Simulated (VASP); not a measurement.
# WS₂: convergence, self-consistent run

WS₂, sheet, 3 atoms in the cell. R2SCAN; PAW potentials W_sv, S (PBE set). VASP 6.6.1.

Wanted: energy within 1 meV/atom.

What the run is for: comparing ways to reach the ground state.

POSCAR:
```
WS2
1.0
    3.1800000000      0.0000000000      0.0000000000
   -1.5900000000     -2.7539607840      0.0000000000
    0.0000000000      0.0000000000    -19.1250000000
W S
1 2
Direct
    0.0000000000      0.0000000000      0.5000000000
    0.3333333334      0.6666666666      0.4183006536
    0.3333333334      0.6666666666      0.5816993464
```

## Way to the ground state

| Way to the ground state | Energy less reference (meV/atom) | Time (s) |
|---|---|---|
| plain run (ALGO Normal) | 0.0 | 103 |
| PBE orbitals, then all bands at once (ALGO All, ISEARCH 1) (time of both runs) | 0.0 | 60 |
| PBE orbitals, then ALGO Normal (time of both runs) | 0.0 | 60 |
| ALGO Fast | 0.0 | 167 |
| all bands at once from scratch | 0.0 | 64 |
| PBE orbitals, then damped steps (TIME 0.2) (time of both runs) | 0.0 | 57 |
| PBE orbitals, then damped steps (TIME 0.5) (time of both runs) | 0.0 | 85 |
| linear mixing | 0.0 | 37 |
| slow linear mixing | 0.0 | 60 |
| more empty bands | 0.0 | 198 |
| kinetic-energy density not mixed (LMIXTAU F) | 0.0 | 49 |

Chosen: linear mixing, the fastest of those that stay within the tolerance.

## The input

INCAR:
```
SYSTEM = WS2
ALGO = Normal ; AMIX = 0.2
BMIX = 1E-4 ; DIPOL = 0.5 0.5 0.500
EDIFF = 1E-6 ; EFERMI = MIDGAP
ENCUT = 500 ; GGA_COMPAT = .FALSE.
IDIPOL = 3 ; ISIF = 0
ISMEAR = 0 ; LASPH = .TRUE.
LCHARG = .FALSE. ; LDIPOL = .TRUE.
LMIXTAU = .TRUE. ; LREAL = .FALSE.
LWAVE = .FALSE. ; METAGGA = R2SCAN
NELM = 100 ; NELMDL = -8
PREC = Accurate ; SIGMA = 0.03
```

KPOINTS:
```
k-points
0
Gamma
  6 6 1
```

Commands:
```
cat potpaw_PBE.64/W_sv/POTCAR potpaw_PBE.64/S/POTCAR > POTCAR
mpirun -np 1 vasp_std > vasp.out
```

Limits: The sheet's bonds weren't relaxed.

The chosen input took VASP 6.6.1 37 s on 1 core (Intel Xeon 6975P-C (Granite Rapids)), a shared host.
